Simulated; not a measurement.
Crystal: MnCl2 (Scacchite).

```xyz
3
Lattice="1.8430 1.0641 5.8233 -1.8430 1.0641 5.8233 0.0000 -2.1281 5.8233" Properties=species:S:1:pos:R:3 pbc="T T T"
Mn    0.0000    0.0000    0.0000
Cl    0.0000    0.0000   13.1025
Cl    0.0000    0.0000    4.3675
```

Base run:

| Quantity | Value |
| --- | --- |
| Program | unnamed code |
| Functional | HSE06 form with a typed share of exact exchange |
| Potentials or basis | built-in PAW |
| Cutoff | 420 eV (not typed: the program's choice for these potentials) |
| k mesh | 5 × 5 × 5 |
| Occupations | fermi-dirac, width 0.05 eV |
| Spin | collinear spin, ferromagnetic start |
| Starting moments | [4.0, 0.0, 0.0] μB |

Its results: band gap on the k mesh 3.65 eV, indirect (least direct gap 3.73 eV); pressure -0.5 GPa; net moment 5.00 μB per cell; site moments Mn +4.52; Cl +0.08 μB; largest force 0.540 eV/Å.

The run is repeated on the same cell with these changes: screening (1/å) from 0.6 to 0.4. What comes out?

Band gap on the k mesh 4.08 eV, indirect (least direct gap 4.16 eV); pressure -0.6 GPa; net moment 5.00 μB per cell; site moments Mn +4.53; Cl +0.08 μB; largest force 0.556 eV/Å.

Caveats: the magnetic or orbital state may not be the lowest; odd divisions of the mesh miss points on the zone boundary, where band edges often lie, so the gap on the mesh can be too wide; the cell's inner coordinates are idealised or old, which leaves forces on the atoms; a cell with one magnetic atom can't hold antiferromagnetic order, which such compounds often take; the PAW data sets come from PBE, with cores solved anew for the run's functional, which leaves a small shift of forces and pressure; the thresholds are loose for stress.

A k mesh can miss the band edges.

Of two timed runs behind this (inputs of 3 atoms), the shorter took 48 s of wall time and the longer 49 s, on 2 threads of Intel Xeon 6975P-C (Granite Rapids). Launch command: `dft run input.yaml --threads 2 --pin off --max-ram 5632MiB --backend cpu --events-out ev --progress --plain --runs-dir out`. The hosts were shared, so the times are rough. The program was a development build.
